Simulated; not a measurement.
Crystal: LiSi.

```
Si Li
1.0
     0.00000    3.11061    3.11061
     3.11061    0.00000    3.11061
     3.11061    3.11061    0.00000
Si Li
2 2
Direct
  0.50000 0.50000 0.50000
  0.75000 0.75000 0.75000
  0.25000 0.25000 0.25000
  0.00000 0.00000 0.00000
```

The cell comes from a database or a generator and needn't be the stable form of this composition.

* Program: an electronic-structure code
* Task: relaxation of cell and atoms
* Functional: BLYP
* Potentials or basis: built-in PAW
* Cutoff: 420 eV (not typed: the program's choice for these potentials)
* k mesh: 5 × 5 × 5
* Occupations: fermi-dirac, width 0.05 eV
* Spin: no spin polarisation

At the start: volume 15.05 Å³/atom.

Task: Where does the relaxation end?

Result: It ends after 5 steps and the volume is 15.87 Å³/atom (+5.4 %); space group Fd-3m (No. 227, to 0.05 Å).

The path:
```tsv
step	energy change (eV)	largest force (eV/Å)	volume (Å³)
1	0.0000	0.0000	60.20
2	-0.0127	0.0000	62.11
3	-0.0150	0.0000	63.31
4	-0.0150	0.0000	63.46
5	-0.0156	0.0000	63.46
```

Final structure:
```cif
data_structure
_symmetry_space_group_name_H-M 'P 1'
_symmetry_Int_Tables_number 1
_cell_length_a 4.4772
_cell_length_b 4.4772
_cell_length_c 4.4772
_cell_angle_alpha 60.000
_cell_angle_beta 60.000
_cell_angle_gamma 60.000
_cell_volume 63.46
loop_
_atom_site_label
_atom_site_type_symbol
_atom_site_fract_x
_atom_site_fract_y
_atom_site_fract_z
_atom_site_occupancy
Si1 Si 0.50000 0.50000 0.50000 1
Si2 Si 0.75000 0.75000 0.75000 1
Li1 Li 0.25000 0.25000 0.25000 1
Li2 Li 0.00000 0.00000 0.00000 1
```

Caveat: the plane-wave basis is chosen anew once the cell has moved, so the energies of steps on either side of that aren't comparable; the PAW data sets come from PBE, with cores solved anew for the run's functional, which leaves a small shift of forces and pressure.

Cost: the BLYP cell relaxation behind this (4 atoms in its input) took 3.6 s of wall time on 2 threads of Intel Xeon at 2.7 GHz, with a peak memory of 0.33 GiB. Launch command: `dft run input.yaml --threads 2 --pin off --max-ram 5632MiB --backend cpu --events-out ev --progress --plain --runs-dir out`. The host was shared, and the program was a development build.
